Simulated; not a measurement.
# GaAs: Cu on a Ga site

Theory: DFT r2SCAN, scalar-relativistic, plane waves, PAW. Settings: 500 eV cutoff, 2×2×2 k-mesh, shifted by half a step, Gaussian smearing of 0.01 eV, collinear spin.

Host crystal, relaxed:

```
Ga As
1.0
     0.00000    2.83306    2.83306
     2.83306    0.00000    2.83306
     2.83306    2.83306    0.00000
Ga As
1 1
Direct
  0.00000 0.00000 0.00000
  0.75000 0.75000 0.75000
```

Supercell of 32 atoms, rows in host cell vectors: 1 1 1; 1 1 -3; -3 1 1. Atoms relax at the host's cell from a start displaced at random by 0.06 Å near the defect, so other minima may exist. The cell is small, so energies carry finite-size errors of tenths of an eV. The host's Kohn–Sham gap is 0.96 eV.

With moments and this functional the run may sit in a state above the lowest one.

Defect: Cu on a Ga site, charge -1.

Command:

```bash
dft run input.yaml --threads 8 --pin off --max-ram 20480MiB --backend cpu --events-out ev --progress --plain --runs-dir out
```

The input:

```yaml
crystal:
  lattice:
    - [5.6661215898, 5.6661215898, 5.6661215898]
    - [-5.6661215898, -5.6661215898, 5.6661215898]
    - [5.6661215898, -5.6661215898, -5.6661215898]
  atoms:
    - { symbol: Cu, position: [0.7544844828, 0.2545399758, 0.0044535347], spin: 2.0 }
    - { symbol: Ga, position: [-0.0017787574, -0.0002719737, -1.5886e-05] }
    - { symbol: Ga, position: [0.7504558131, 0.4971632979, 0.7521840558] }
    - { symbol: Ga, position: [-0.001824309, 0.2494688206, 0.7500046251] }
    - { symbol: Ga, position: [0.2548934904, 0.0032144509, 0.7538228089] }
    - { symbol: Ga, position: [0.2503879782, 0.7502488764, 0.0007660168] }
    - { symbol: Ga, position: [0.5006462042, 0.4988444767, 0.0015321029] }
    - { symbol: Ga, position: [0.7503111059, 0.001681555, 0.247709228] }
    - { symbol: Ga, position: [0.750378543, 0.750231185, 0.5007541056] }
    - { symbol: Ga, position: [0.0004138519, 0.5010346195, 0.4993170738] }
    - { symbol: Ga, position: [0.2503678669, 0.2502331152, 0.5007584321] }
    - { symbol: Ga, position: [0.5026375759, 0.0017140106, 0.5022148672] }
    - { symbol: Ga, position: [0.5024673552, 0.7516841206, 0.7520886417] }
    - { symbol: Ga, position: [0.000379305, 0.748791433, 0.2515114502] }
    - { symbol: Ga, position: [0.2458881875, 0.4988933542, 0.2493471706] }
    - { symbol: Ga, position: [0.5004992804, 0.2509844222, 0.2494294753] }
    - { symbol: As, position: [0.7556357268, 0.2498389539, 0.7621476992] }
    - { symbol: As, position: [0.0015061963, 0.0006761337, 0.7511298983] }
    - { symbol: As, position: [0.7504423623, 0.4998793744, 0.5014393878] }
    - { symbol: As, position: [3.3985e-06, 0.2506650411, 0.49982779] }
    - { symbol: As, position: [0.2517522328, 0.0008077415, 0.5017003536] }
    - { symbol: As, position: [0.2516460363, 0.7510746986, 0.7513068648] }
    - { symbol: As, position: [0.500837238, 0.4997585522, 0.7515171998] }
    - { symbol: As, position: [0.7489192023, 0.0051053034, -0.0011102036] }
    - { symbol: As, position: [0.7504556965, 0.7509731275, 0.2503844732] }
    - { symbol: As, position: [-0.0127421073, 0.4906674716, 0.2409858502] }
    - { symbol: As, position: [0.2491390095, 0.2499381506, 0.2500031882] }
    - { symbol: As, position: [0.5006971723, 0.0009657894, 0.2502354748] }
    - { symbol: As, position: [0.4993512571, 0.7496113139, 0.5000766083] }
    - { symbol: As, position: [-3.21723e-05, 0.7494572328, 0.0011858159] }
    - { symbol: As, position: [0.2491668041, 0.4993955073, 0.0003280507] }
    - { symbol: As, position: [0.5095510246, 0.2535847414, 0.0046715231] }
  host:
    lattice:
      - [0.0, 2.8330607949, 2.8330607949]
      - [2.8330607949, 0.0, 2.8330607949]
      - [2.8330607949, 2.8330607949, 0.0]
    atoms:
      - { symbol: Ga, position: [0.0, 0.0, 0.0] }
      - { symbol: As, position: [0.75, 0.75, 0.75] }
total_charge: -1
basis:
  ecutwfc: 500
  xc_grid: 3
kpoints:
  mp_grid: { grid: [2, 2, 2], shift: [0.5, 0.5, 0.5] }
hamiltonian:
  xc: r2scan
scf:
  occupations: { method: gaussian, width: 0.01 }
output:
  forces: true
  stress: false
  eigenvalues: true
  populations: true
  charged_corrections:
    defect_position: [0.75, 0.25, 0.0]
    epsilon: [[13.587, 0.0, 0.0], [0.0, 13.587, 0.0], [0.0, 0.0, 13.587]]
  write_density: true
  write_potential: true
  elf: true
  volumetric_format: npy
magnetization:
  spin_polarized: true
relax:
  adjacent_minimum: "off"
  f_tol: 0.025
  max_steps: 45
```

From the output:

```
Warning: RAYON_NUM_THREADS=8 ignored (pool sized by the plan → 8); use --threads N
Crystal: 32 atoms, lattice volume = 727.642 Å³
Basis set: ecut = 500 eV, 18533 PW (Γ), exchange–correlation on 216×216×216 points (27 copies of the dense FFT grid, shifted against one another)
Bands: 275, of which v1, the nominal top of the filled ones, is band 228 counted from 1 (227 counted from 0)
Symmetry: 1 space group operations
Space group: P1 (ITA 1), of the structure as read, at distance tolerance 9.0e-5 Å
k-points: 4 of 8 (time reversal used)
relax step   1: F+E_penalty+E_count = -141323.09788546 eV  Δ(F+E_penalty+E_count) = +0.000e0 eV  max|allowed force component| = 4.502e-1 eV/Å  Δτ_max = 0.0000 Å
relax step   2: F+E_penalty+E_count = -141323.15052833 eV  Δ(F+E_penalty+E_count) = -5.264e-2 eV  max|allowed force component| = 2.127e-1 eV/Å  Δτ_max = 0.0407 Å
relax step   3: F+E_penalty+E_count = -141323.15190393 eV  Δ(F+E_penalty+E_count) = -1.376e-3 eV  max|allowed force component| = 8.273e-2 eV/Å  Δτ_max = 0.0246 Å
relax step   4: F+E_penalty+E_count = -141323.15576685 eV  Δ(F+E_penalty+E_count) = -3.863e-3 eV  max|allowed force component| = 2.983e-2 eV/Å  Δτ_max = 0.0209 Å
relax step   5: F+E_penalty+E_count = -141323.15576788 eV  Δ(F+E_penalty+E_count) = -1.030e-6 eV  max|allowed force component| = 3.569e-2 eV/Å  Δτ_max = 0.0162 Å
relax step   6: F+E_penalty+E_count = -141323.15684717 eV  Δ(F+E_penalty+E_count) = -1.079e-3 eV  max|allowed force component| = 3.446e-3 eV/Å  Δτ_max = 0.0106 Å
SCF converged after 2 iterations
Free energy (F): -141323.156847 eV
E sigma→0 (E₀):  -141323.156142 eV
Fermi energy:    7.716950 eV
```

The relaxation gained 0.06 eV in 6 steps. The run took 6.4 min on 8 threads of Intel(R) Xeon(R) Platinum 8488C (Sapphire Rapids) (shared host), peak memory 9.4 GiB.